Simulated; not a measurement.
**Mn3GaC: magnetic order and moments**

One table from this session's results is given with a row withheld; the runs are named, their logs left out.

Method: DFT PBE, scalar-relativistic, plane waves, PAW.

### The system as given

It takes space group Pm-3m (No. 221, cubic). Conventional cell: a = 3.896 Å, b = 3.896 Å, c = 3.896 Å, α = 90.00°, β = 90.00°, γ = 90.00°. Mn (site symmetry 4/mmm) is surrounded by 2 C at 1.95 Å. Ga (site symmetry m-3m) is surrounded by 12 Mn at 2.75 Å. C (site symmetry m-3m) is surrounded by 6 Mn at 1.95 Å.

Coordinates:

```xyz
5
Lattice="3.8960 0.0000 0.0000 0.0000 3.8960 0.0000 0.0000 0.0000 3.8960" Properties=species:S:1:pos:R:3 pbc="T T T"
Mn    0.0000    1.9480    1.9480
Mn    1.9480    0.0000    1.9480
Mn    1.9480    1.9480    0.0000
Ga    0.0000    0.0000    0.0000
C     1.9480    1.9480    1.9480
```

Source of the structure: the Crystallography Open Database. It is taken as it stands there.

The first run:

input.yaml reads:

```yaml
crystal:
  lattice:
    - [3.896, 0.0, 0.0]
    - [0.0, 3.896, 0.0]
    - [0.0, 0.0, 3.896]
  atoms:
    - { symbol: Mn, position: [0.0, 0.5, 0.5], spin: 4.0 }
    - { symbol: Mn, position: [0.5, 0.0, 0.5], spin: 4.0 }
    - { symbol: Mn, position: [0.5, 0.5, 0.0], spin: 4.0 }
    - { symbol: Ga, position: [0.0, 0.0, 0.0] }
    - { symbol: C, position: [0.5, 0.5, 0.5] }
basis:
  ecutwfc: 420
kpoints:
  mp_grid: { grid: [6, 6, 6] }
hamiltonian:
  xc: pbe
scf:
  occupations: { method: gaussian, width: 0.1 }
output:
  forces: true
  stress: true
  eigenvalues: true
  populations: true
magnetization:
  spin_polarized: true
```

Run with:

```sh
$ dft run input.yaml --threads 1 --pin off --max-ram 2560MiB --backend cpu --events-out ev --progress --plain --runs-dir out
```

Steps of the session up to this table: A first look at the start; Base run on a denser mesh; Start: no spin polarisation; Start: ferromagnetic; Start: large parallel starting moments; Start: ferrimagnetic in the cell, signs ++-; Start: antiferromagnetic, doubled cell, propagation vector (0, 0, 1/2); Magnetic start: antiferromagnetic, doubled cell, propagation vector (0, 1/2, 1/2); Magnetic start: antiferromagnetic, doubled cell, propagation vector (1/2, 1/2, 1/2); Magnetic start: small parallel starting moments.

One table of the session follows, with a row left open; its other results are not shown here.

It belongs to the step «The magnetic starts in order of energy». 

```
                                                              start  energy above the lowest (meV/atom)  pressure (GPa)
antiferromagnetic, doubled cell, propagation vector (1/2, 1/2, 1/2)                                0.00            -9.5
                                                      ferromagnetic                                1.90            -8.4
                                    small parallel starting moments                                1.90            -8.4
                                    large parallel starting moments                                   ?               ?
  antiferromagnetic, doubled cell, propagation vector (0, 1/2, 1/2)                                2.01            -6.6
    antiferromagnetic, doubled cell, propagation vector (0, 0, 1/2)                                5.12            -8.0
                               ferrimagnetic in the cell, signs ++-                                9.62            -8.5
                                                            no spin                                 134           -17.9
```

**Question.** Estimate the row for large parallel starting moments.

**Answer.** energy above the lowest (meV/atom): 1.91; pressure (GPa): -8.5. In the column «energy above the lowest (meV/atom)» it lies between small parallel starting moments (1.90) and antiferromagnetic, doubled cell, propagation vector (0, 1/2, 1/2) (2.01).

Timing: 10 of the runs behind this (PBE single point; inputs of 5 to 10 atoms) took 5.5 s to 2.8 min of wall time each (median 42 s), on one thread of Intel Xeon at 2.8 GHz (Skylake/Cascade Lake). The hosts were shared with other jobs. The program was a development build.
